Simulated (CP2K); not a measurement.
BaO2:

```xyz
3
Lattice="4.3259 0.0000 0.0000 0.9851 4.2123 0.0000 -2.6555 -2.1061 2.6881" Properties=species:S:1:pos:R:3 pbc="T T T"
Ba    0.0000    0.0000    0.0000
O     3.2360    2.5665    0.0000
O     2.0750    1.6457    0.0000
```

Program: CP2K 2026.2. Alike in all runs: task band structure; no spin polarisation; cell as given; k mesh 10 × 10 × 10.

**Question.** Order these runs on this cell by their pressure, lowest first.
A. level LDA; potentials or basis GTH_POTENTIALS Ba GTH-PADE-q10, O GTH-PADE-q6; TZVP-MOLOPT-PBE-GTH basis; smearing fermi-dirac 0.05 eV; EPS_DEFAULT 1.0E-9; NGRIDS 5; points a segment of the path (NPOINTS) 8; bands added on the path 6; CUTOFF of the grids 600 Ry
B. level r2SCAN; potentials or basis POTENTIAL_UZH Ba GTH-SCAN-q10, O GTH-SCAN-q6; TZVP-MOLOPT-SCAN-GTH basis; smearing fermi-dirac 0.05 eV; EPS_DEFAULT 1.0E-9; NGRIDS 4; points a segment of the path (NPOINTS) 8; bands added on the path 4; CUTOFF of the grids 850 Ry
C. level PBEsol; potentials or basis POTENTIAL_UZH Ba GTH-PBE-q10, O GTH-PBE-q6; TZVP-MOLOPT-PBE-GTH basis; smearing fermi-dirac 0.01 eV; EPS_DEFAULT 1.0E-10; NGRIDS 4; points a segment of the path (NPOINTS) 6; bands added on the path 4; CUTOFF of the grids 600 Ry

**Answer.** A (-3.4 GPa), C (0.7 GPa), B (4.3 GPa).

Caveats: the basis of atomic orbitals isn't converged, which shifts pressures, moduli and gaps; the potentials were made for another functional, which shifts forces and pressure (some runs).

Runs at the PBE level aren't shown here.

Wall times with 3 atoms in the input: LDA band structure, 2.6 min; r2SCAN band structure, 2.7 min; PBEsol band structure, 4.5 min. They ran on one thread of Intel Xeon Platinum 8488C (Sapphire Rapids). Launch command: `OMP_NUM_THREADS=1 cp2k.psmp -i bao2_bands.inp -o bao2_bands.out`. This isn't a like-for-like benchmark. The hosts were shared with other jobs, which can slow a run.
